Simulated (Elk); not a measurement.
## One run on DyZn (Pm-3m): spin–orbit coupling with moments along z; Kerr spectrum broadened by 0.2 eV

Level of theory: DFT, LDA (Perdew-Wang), all-electron APW+lo, Dirac cores, scalar-relativistic bands with second-variational spin-orbit coupling in Elk 11.2.3 with local patches.

Command: `OMP_NUM_THREADS=2 elk`

```
tasks
  0
  15

xctype
  3

rgkmax
  7.5

gmaxvr
  14.0

lmaxapw
  9

lmaxo
  7

lmaxi
  2

nrmtscf
  1.5

nempty
  14

epspot
  1e-06

epsengy
  1e-05

maxscl
  160

lradstp
  4

swidth
  0.0018375

reducebf
  0.5

spinpol
  .true.

cmagz
  .true.

spinorb
  .true.

sppath
  './'

avec
  6.69909150840 0.00000000000 0.00000000000
  0.00000000000 6.69909150840 0.00000000000
  0.00000000000 0.00000000000 6.69909150840

atoms
  2
  'Dy.in'
  1
  0.000000000000 0.000000000000 0.000000000000   0.00000 0.00000 -0.50000
  'Zn.in'
  1
  0.500000000000 0.500000000000 0.500000000000   0.00000 0.00000 0.00000

ngridk
  8 8 8

wplot
  90 100 1
  0 0.33
```

Muffin-tin radii in the species files: Zn 2.40, Dy 2.80 bohr. Elk works in atomic units; in this build a moment starts against its seed field.

Run 2 in the same folder changes elk.in so:

```diff
 tasks
-  0
+  1
   15
+  120
 
 epspot
-  1e-06
+  0.0001
 
 epsengy
-  1e-05
+  0.001
 
 maxscl
-  160
+  25
 
 ngridk
-  8 8 8
+  12 12 12
```

Run 3 in the same folder changes elk.in so:

```diff
 tasks
-  1
-  15
-  120
+  122
 
 swidth
-  0.0018375
+  0.00735
 
 spinorb
+  .true.
+
+intraband
   .true.
```

LSJ.OUT:

```
Expectation values are computed only over the muffin-tin

Species : 1 (Dy)
 atom : 1
  L :   0.3779811335E-17  0.1885444442E-18   3.785370795    
  S :   0.7839747396E-19 -0.7657243888E-19   2.254393068    
  J :   0.3858208809E-17  0.1119720054E-18   6.039763863    

Species : 2 (Zn)
 atom : 1
  L :   0.1385619451E-18 -0.2820684141E-18 -0.4318170454E-02
  S :  -0.3638109001E-19 -0.3227245806E-19 -0.8837486299E-02
  J :   0.1021808551E-18 -0.3143408722E-18 -0.1315565675E-01
```

PLASMA_11.OUT:

```
  0.1147251647     : plasma frequency
```

INFO.OUT of the last self-consistent run, last loops:

```


┌─────────────────┐
│ Loop number : 6 │
└─────────────────┘

Energies :
 Fermi                       :     0.23535226940647
 sum of occupied eigenvalues :     -8498.5914599044
 electron kinetic            :      15161.836750879
 core electron kinetic       :      14667.645231795
 Coulomb                     :     -28790.277528471
 Coulomb potential           :     -23228.634148437
 nuclear-nuclear             :     -1350.0712724223
 electron-nuclear            :     -31680.745363390
 Hartree                     :      4240.5391073417
 Madelung                    :     -17175.960454252
 xc potential                :     -431.52268315382
 xc effective B-field        :    -0.27137898077850
 external B-field            :      0.0000000000000
 exchange                    :     -316.22847769755
 correlation                 :     -9.3003947510639
 electron entropic           :    -0.38151079152297E-02
 total energy                :     -13953.973465149
 (external B-field energy excluded from total)

Density of states at Fermi energy :    359.8579055
 (states/Hartree/unit cell)

Estimated indirect band gap :   0.3911034305E-04
 from k-point 93 to k-point 124
Estimated direct band gap   :   0.5140844312E-03
 at k-point 196

Charges :
 core                        :    58.00000000
 valence                     :    38.00000000
 interstitial                :    2.816857972
 muffin-tins (core leakage)
  species : 1 (Dy)
   atom 1                    :    64.21483758     (  0.3951243606E-05)
  species : 2 (Zn)
   atom 1                    :    28.96830445     (  0.8385279059E-04)
 total in muffin-tins        :    93.18314203
 total calculated charge     :    95.99989412
 total charge                :    96.00000000
 error                       :   0.1058766174E-03

Moments :
 interstitial                :   0.2612471183E-01
 muffin-tins
  species : 1 (Dy)
   atom 1                    :    4.509211113
  species : 2 (Zn)
   atom 1                    :  -0.1762979645E-01
 total in muffin-tins        :    4.491581317
 total moment                :    4.517706029

RMS change in Kohn-Sham potential (target) :   0.1396822033E-04 (  0.1000000000E-03)
Absolute change in total energy (target)   :   0.8643546207E-03 (  0.1000000000E-02)

Convergence targets achieved

┌─────────────────┐
│ Loop number : 7 │
└─────────────────┘

Energies :
 Fermi                       :     0.23534279723840
 sum of occupied eigenvalues :     -8498.5918747306
 electron kinetic            :      15161.841882595
 core electron kinetic       :      14667.644586497
 Coulomb                     :     -28790.282934445
 Coulomb potential           :     -23228.624217312
 nuclear-nuclear             :     -1350.0712724223
 electron-nuclear            :     -31680.766089281
 Hartree                     :      4240.5544272587
 Madelung                    :     -17175.970825789
 xc potential                :     -431.53817806710
 xc effective B-field        :    -0.27134508661193
 external B-field            :      0.0000000000000
 exchange                    :     -316.22887359455
 correlation                 :     -9.3004073601961
 electron entropic           :    -0.38170941695475E-02
 total energy                :     -13953.974149899
 (external B-field energy excluded from total)

Density of states at Fermi energy :    360.1172449
 (states/Hartree/unit cell)

Estimated indirect band gap :   0.4051661896E-04
 from k-point 93 to k-point 124
Estimated direct band gap   :   0.5152283664E-03
 at k-point 196

Charges :
 core                        :    58.00000000
 valence                     :    38.00000000
 interstitial                :    2.816721188
 muffin-tins (core leakage)
  species : 1 (Dy)
   atom 1                    :    64.21502290     (  0.3951200895E-05)
  species : 2 (Zn)
   atom 1                    :    28.96825592     (  0.8385283519E-04)
 total in muffin-tins        :    93.18327881
 total calculated charge     :    95.99989412
 total charge                :    96.00000000
 error                       :   0.1058768249E-03

Moments :
 interstitial                :   0.2605664834E-01
 muffin-tins
  species : 1 (Dy)
   atom 1                    :    4.508930393
  species : 2 (Zn)
   atom 1                    :  -0.1767874821E-01
 total in muffin-tins        :    4.491251645
 total moment                :    4.517308294

┌──────────────────────────────┐
│ Self-consistent loop stopped │
└──────────────────────────────┘

Wrote STATE.OUT
```

Site moments (μB): Dy1 4.51, Zn2 -0.02. Cell moment 4.52 μB.

Elk makes no search for lower states. An unnamed-code run of the same cell ends with similar spin moments, but no second code checked the orbital moments or the optical spectrum, which moves with the basis, the empty states and the mesh. Without U a semilocal functional puts the f levels too near the Fermi level, which can change moments and the order of magnetic states; site and cell moments are spin moments. With open f shells a run can end in a state that isn't the lowest. Elk adds the coupling by second variation, which makes splittings of heavy p states low. The state reached may lie above the lowest one, so it isn't offered as the ground state. These are results for the start and cell typed. The real compound can order otherwise, in a larger cell, or not at all, since semilocal functionals at zero temperature often overstate magnetism.

It took 7.7 min on 2 threads of Arm Neoverse V2 (shared host), peak memory 0.3 GiB.
